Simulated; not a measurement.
ZnSnN2 (Pna2_1) from a database of computed structures, relaxed with r2SCAN in a PAW code. The symmetry is Pna2_1 (No. 33, orthorhombic); a = 5.847 Å, b = 6.733 Å, c = 5.473 Å in the conventional setting, 13.47 Å³ an atom. Around Zn lie 4 N at 2.05–2.07 Å; around Sn lie 4 N at 2.06–2.08 Å; around N lie 2 Zn at 2.05–2.07 Å and 2 Sn at 2.07–2.08 Å; around N lie 2 Zn at 2.05 Å and 2 Sn at 2.06–2.07 Å.

The axes x, y and z are those of this cell:
```xyz
16
Lattice="5.8473 0.0000 0.0000 0.0000 6.7333 0.0000 0.0000 0.0000 5.4732" Properties=species:S:1:pos:R:3 pbc="T T T"
Zn    3.4071    5.8916    5.4668
Zn    2.4402    0.8416    2.7302
Zn    5.3638    2.5250    2.7302
Zn    0.4834    4.2083    5.4668
Sn    3.4391    2.5256    5.4688
Sn    2.4082    4.2077    2.7322
Sn    5.3318    5.8922    2.7322
Sn    0.5155    0.8410    5.4688
N     3.4056    2.5208    2.0705
N     2.4417    4.2125    4.8071
N     5.3653    5.8874    4.8071
N     0.4820    0.8458    2.0705
N     3.3907    5.8964    2.0452
N     2.4566    0.8369    4.7818
N     5.3803    2.5298    4.7818
N     0.4670    4.2035    2.0452
```

Unstrained: The r2SCAN gap is direct at Γ: 0.531 eV. With HSE06 the gap is 1.356 eV and direct, at Γ. Meshes: r2SCAN 4×4×6, HSE06 4×2×4. Strains are changes of length per length. After each strain the atoms were relaxed again with r2SCAN in this cell and within any symmetry left, so distortions that break it or need a larger cell weren't tested; points keep the names that they have in the unstrained zone. (Simulation; spin polarisation is off.)

(1) Estimate what isotropic -3.0 % on every length does to the gap.

(2) Estimate what isotropic -2.0 % on every length does to the gap.

(3) Apply isotropic -1.0 % on every length. How far does the gap move, against the unstrained cell?

(4) Estimate what isotropic +3.0 % on every length does to the gap.

(5) Estimate what isotropic +2.0 % on every length does to the gap.

(6) Apply isotropic +1.0 % on every length. How far does the gap move, against the unstrained cell?

(7) Order the strained cells by their HSE06 gap, smallest first.
A. isotropic +3.0 % on every length
B. isotropic +2.0 % on every length
C. isotropic -1.0 % on every length
D. isotropic -2.0 % on every length
E. isotropic -3.0 % on every length
F. isotropic +1.0 % on every length

Results:

(1) r2SCAN: the gap goes from 0.531 to 0.763 eV (+0.233 eV); with r2SCAN the top three valence levels at Γ, grouped 1+1+1 from the top over 73 meV, become 1+1+1 over 98 meV. HSE06: the gap goes from 1.356 to 1.656 eV (+0.300 eV). The r2SCAN energy rises by 57.3 meV an atom.

(2) r2SCAN: the gap goes from 0.531 to 0.688 eV (+0.158 eV); with r2SCAN the top three valence levels at Γ, grouped 1+1+1 from the top over 73 meV, become 1+1+1 over 89 meV. HSE06: the gap goes from 1.356 to 1.559 eV (+0.203 eV). The r2SCAN energy rises by 24.5 meV an atom.

(3) r2SCAN: the gap goes from 0.531 to 0.611 eV (+0.080 eV); with r2SCAN the top three valence levels at Γ, grouped 1+1+1 from the top over 73 meV, become 1+1+1 over 81 meV. HSE06: the gap goes from 1.356 to 1.460 eV (+0.103 eV). The r2SCAN energy rises by 5.9 meV an atom.

(4) r2SCAN: the gap goes from 0.531 to 0.284 eV (-0.247 eV); with r2SCAN the top three valence levels at Γ, grouped 1+1+1 from the top over 73 meV, become 1+1+1 over 54 meV. HSE06: the gap goes from 1.356 to 1.038 eV (-0.319 eV). The r2SCAN energy rises by 46.4 meV an atom.

(5) r2SCAN: the gap goes from 0.531 to 0.368 eV (-0.163 eV); with r2SCAN the top three valence levels at Γ, grouped 1+1+1 from the top over 73 meV, become 1+1+1 over 60 meV. HSE06: the gap goes from 1.356 to 1.146 eV (-0.211 eV). The r2SCAN energy rises by 21.4 meV an atom.

(6) r2SCAN: the gap goes from 0.531 to 0.450 eV (-0.081 eV); with r2SCAN the top three valence levels at Γ, grouped 1+1+1 from the top over 73 meV, become 1+1+1 over 67 meV. HSE06: the gap goes from 1.356 to 1.252 eV (-0.104 eV). The r2SCAN energy rises by 5.5 meV an atom.

(7) A (1.04 eV), B (1.15 eV), F (1.25 eV), C (1.46 eV), D (1.56 eV), E (1.66 eV).

The runs are scalar-relativistic, without spin-orbit coupling.

The meshes of the hybrids are coarse, so their gaps aren't converged to the digits shown.

The splittings at Γ are without spin-orbit coupling, which regroups them where it is of like size.

Wall time of the runs with 16 atoms in the input: r2SCAN single point (7 runs), 6.7 to 17 s each; HSE06 single point (7 runs), 90 s to 2.3 min each. They ran on one NVIDIA H100 GPU, with 2 threads of AMD EPYC 7R13 (Zen 3). The times give a sense of scale, and aren't a controlled comparison. The hosts were shared with other jobs. The program was a development build.
